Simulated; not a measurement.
Input of a run:

File input.yaml:

```yaml
crystal:
  lattice:
    - [0.0, 3.0393308489, 3.0393308489]
    - [3.0393308489, 0.0, 3.0393308489]
    - [3.0393308489, 3.0393308489, 0.0]
  atoms:
    - { symbol: Lu, position: [0.0, 0.0, 0.0] }
    - { symbol: Sb, position: [0.5, 0.5, 0.5] }
kpoints:
  mp_grid: { grid: [8, 8, 8] }
scf:
  occupations: { method: gaussian, width: 0.1 }
hamiltonian:
  xc: pbe
  pseudopotentials: { kind: all_electron, lapw: { basis_error: 0.001 } }
output:
  forces: true
  stress: true
  eigenvalues: true
```

Potentials or basis: all-electron LAPW, scalar-relativistic.

Run with:

```console
$ dft run input.yaml --threads 1 --pin off --max-ram 3072MiB --backend cpu --events-out ev --progress --plain --runs-dir out
```

Problem. Predict the band gap on the k mesh.

Solution. None (metal or under the smearing width).

Problem. What does it give for the pressure?

Solution. 0.5 GPa.

The run has no spin-orbit coupling, so splittings on Lu, Sb are missing.

Cost: the PBE single point behind this (2 atoms in its input) took 12 s (wall time) on one thread of Arm Neoverse V2, with a peak memory of 0.32 GiB. The host was shared, so the time is rough. The program was a development build.
